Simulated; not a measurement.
# VH2: further runs on the relaxed cell

The task here is to estimate one member of a computed series from the others.

Computed with an electronic-structure code (DFT PBE, scalar-relativistic, plane waves, PAW, unless a step's input says otherwise).

1 further run of the same task is left out (set aside as unsound or not needed).

## The starting structure

Symmetry: Fm-3m, No. 225, cubic system. Conventional cell: a = 4.210 Å, b = 4.210 Å, c = 4.210 Å, α = 90.00°, β = 90.00°, γ = 90.00°. V (site symmetry m-3m) is surrounded by 8 H at 1.82 Å. H (site symmetry -43m) has 4 V at 1.82 Å as nearest neighbours.

Structure file:

```xyz
3
Lattice="0.0000 2.1051 2.1051 2.1051 0.0000 2.1051 2.1051 2.1051 0.0000" Properties=species:S:1:pos:R:3 pbc="T T T"
V     0.0000    0.0000    0.0000
H     1.0525    1.0525    1.0525
H     3.1576    3.1576    3.1576
```

It is the result of an earlier relaxation at this level (volume 6.22 Å³/atom; gap on the mesh: none (metal)).

The first run:

File input.yaml:

```yaml
crystal:
  lattice:
    - [0.0, 2.1050576316, 2.1050576316]
    - [2.1050576316, 0.0, 2.1050576316]
    - [2.1050576316, 2.1050576316, 0.0]
  atoms:
    - { symbol: V, position: [0.0, 0.0, 0.0] }
    - { symbol: H, position: [0.25, 0.25, 0.25] }
    - { symbol: H, position: [0.75, 0.75, 0.75] }
basis:
  ecutwfc: 420
kpoints:
  mp_grid: { grid: [16, 16, 16] }
  band_path:
    path:
      - [[0.0, 0.0, 0.0], [0.5, 0.0, 0.5], [0.625, 0.25, 0.625]]
      - [[0.375, 0.375, 0.75], [0.0, 0.0, 0.0], [0.5, 0.5, 0.5], [0.5, 0.25, 0.75], [0.5, 0.0, 0.5]]
    npoints: 14
hamiltonian:
  xc: pbe
scf:
  occupations: { method: gaussian, width: 0.1 }
  n_extra_bands: 7
output:
  forces: true
  stress: true
  eigenvalues: true
  populations: true
  dos: { projected: true, de: 0.02, nscf_kmesh: { grid: [24, 24, 24] } }
  bader: true
  write_density: true
  write_potential: true
  elf: true
  volumetric_format: npy
```

Launch:

```sh
$ dft run input.yaml --threads 1 --pin off --max-ram 2560MiB --backend cpu --events-out ev --progress --plain --runs-dir out
```

Steps of the session up to this table: Electronic structure at the relaxed geometry; Back to the database's cell; The cell scaled to 0.97 of its volume; Volume × 1.03; Volume × 0.94; The cell scaled to 1.06 of its volume; Point at V/V0 = 0.91; The cell scaled to 1.10 of its volume; The cell scaled to 0.88 of its volume.

One of the session's tables, all rows but one given; the rest of the session is left out.

It belongs to the step «Fit of the equation of state». 

```
volume (Å³/atom)  energy above the lowest point (meV/atom)  pressure (GPa)
           5.472                                      60.0           28.80
           5.659                                      31.8           19.86
           5.846                                      13.3           12.20
           6.032                                       3.1            5.62
           6.219                                       0.0           -0.03
           6.405                                       3.0           -4.90
           6.592                                         ?               ?
           6.841                                      29.2          -13.78
```

Estimate the missing values for volume (Å³/atom) = 6.592.

Worked estimate for «energy above the lowest point (meV/atom)». A straight line through the neighbours (6.405, 3.0) and (6.841, 29.2) gives 3.0 + (29.2 − 3.0) × (6.592 − 6.405) / (6.841 − 6.405) = 14.2; a parabola fitted to 3 rows on both sides gives 10.9.

As computed: energy above the lowest point (meV/atom): 11.2; pressure (GPa): -9.08. In «energy above the lowest point (meV/atom)» the line misses by +3.0 and the parabola by -0.3.

Wall times with 3 atoms in the input, where recorded: PBE single point (9 runs), 2 to 14 s each; PBE cell relaxation, 5.6 s. They ran on one thread of AMD EPYC 9R45 (Zen 5), where recorded. This isn't a like-for-like benchmark. Some hosts were shared, so the times are rough. The program was a development build.
